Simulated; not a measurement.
## InP₃ (R-3m), work and stress of cleavage

Computed with DFT PBEsol, scalar-relativistic, plane waves, PAW. Settings: plane waves to 420 eV, k-mesh 7×7×4 (Γ-centred), Gaussian smearing 0.15 eV. No spin polarisation. Energies are free energies at this smearing, counted from the undisturbed cell; pressure is positive in compression.

Zero of the scan (relaxed at this level; with this scan's settings it stands at -0.1 GPa; it needn't be the usual structure):

```
CELL_PARAMETERS angstrom
3.71499 -2.14485 -3.27938
0.00000 4.28970 -3.27938
7.42997 4.28970 6.55875
ATOMIC_POSITIONS crystal
In 0.72672 0.72672 0.88664
In 0.72672 0.72672 0.38664
In 0.27328 0.27328 0.11336
In 0.27328 0.27328 0.61336
P 0.75881 0.20529 0.14736
P 0.75881 0.20529 0.64736
P 0.20529 0.75881 0.14736
P 0.20529 0.75881 0.64736
P 0.20529 0.20529 0.87060
P 0.20529 0.20529 0.37060
P 0.24119 0.79471 0.85264
P 0.24119 0.79471 0.35264
P 0.79471 0.79471 0.12940
P 0.79471 0.79471 0.62940
P 0.79471 0.24119 0.85264
P 0.79471 0.24119 0.35264
```

The cut lies on the cell's a–b face, a (1 0 1) plane (indices in the standard cell, whose axes needn't be the Cartesian ones shown) of area 29.11 Å², between layers 2.44 Å apart. Vector c is lengthened by d along the normal with the atoms' Cartesian places fixed: one unrelaxed cut a cell. The traction is positive where the two halves pull on each other.

| d (Å) | energy (J/m²) | traction (GPa) |
| --- | --- | --- |
| -0.30 | 0.35 | -28.86 |
| -0.15 | 0.07 | -10.29 |
| 0.00 | 0.00 | 0.29 |
| 0.25 | 0.12 | 7.92 |
| 0.50 | 0.35 | 9.47 |
| 0.75 | 0.58 | 8.64 |
| 1.00 | 0.77 | 7.02 |
| 1.50 | 1.04 | 3.84 |
| 2.00 | 1.18 | 1.78 |
| 3.00 | 1.26 | 0.31 |
| 4.50 | 1.28 | 0.03 |
| 6.00 | 1.28 | 0.00 |

What are the work of separation and the cleavage stress, and do they fit the universal binding curve?

The energy levels off near W ≈ 1.28 J/m² (the traction is down to 0.00 GPa), the energy of the two unrelaxed faces, 0.64 J/m² each on average. The largest sampled traction is 9.47 GPa at d = 0.50 Å, and a parabola through it and its two neighbours peaks at σ_max ≈ 9.50 GPa, d ≈ 0.54 Å. The curve E = W[1 − (1 + d/ℓ)exp(−d/ℓ)] peaks in traction at d = ℓ with σ_max = W/(eℓ); with 1 J/m² per Å = 10 GPa this W and σ_max give ℓ = 0.50 Å. A parabola through that curve at the same three d peaks at 0.54 Å, against 0.54 Å here, a fair fit. Real crystals break at far lower stress, because cracks concentrate it, and on the plane of lowest W, which needn't be this one.

The cut is rigid; relaxing the faces lowers these energies and usually the stresses.

In a metal these slopes depend on the k mesh and the smearing.

Cost: 12 runs of about 11 core-minutes in all, on Intel Xeon 6975P-C (Granite Rapids) (shared hosts).